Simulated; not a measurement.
Na: from pressures at one cell to lattice constants

```xyz
2
Lattice="3.7670 0.0000 0.0000 -1.8835 3.2623 0.0000 0.0000 0.0000 6.1540" Properties=species:S:1:pos:R:3 pbc="T T T"
Na    0.0000    2.1749    1.5385
Na    1.8835    1.0874    4.6155
```

The conventional cell has a = 3.767 Å, b = 3.767 Å, c = 6.154 Å, α = 90.00°, β = 90.00°, γ = 120.00°. Around Na (atom 1) lie 12 Na at 3.77 Å.

The cell is a measured one (Crystallography Open Database entry 9011000); the temperature and pressure of the measurement aren't taken into account, and nothing was relaxed.

All-electron LAPW, scalar-relativistic.

Numerical set-up: a Γ-centred 13×13×7 k mesh, Fermi–Dirac smearing of 0.05 eV, basis error target 0.25 meV/atom, no spin polarisation.

With PBE, a Birch–Murnaghan fit over five volumes gives V0 = 37.12 Å³/atom, B0 = 7.7 GPa and B0′ = 3.68. At the listed cell (37.81 Å³/atom) the functionals give these pressures:

```tsv
functional	P (GPa)
PBE	-0.14
LDA	-0.90
PBEsol	-0.28
r²SCAN	-0.02
```

Taking the stiffness at this cell, B = B0 + B0′P = 7.2 GPa, to hold for all functionals, estimate each one's zero-pressure volume for this shape.

Murnaghan's form from the cell, V0 = V (1 − B0′P/B)^(−1/B0′), gives PBEsol 36.47, r²SCAN 37.71 Å³/atom, against 37.12 for PBE; in length, PBEsol -0.6 %, r²SCAN +0.5 % from PBE. Each functional's own stiffness differs, by 20 to 30 % at times, and the shifts of volume are uncertain by as much. LDA lies too far from zero pressure for this estimate.

Cost: 12 timed runs behind this (inputs of 2 atoms) took 3.3 to 9 s of wall time each (median 4 s), on one thread of Intel Xeon 6975P-C (Granite Rapids), where recorded. Some hosts were shared, and the program was a development build.
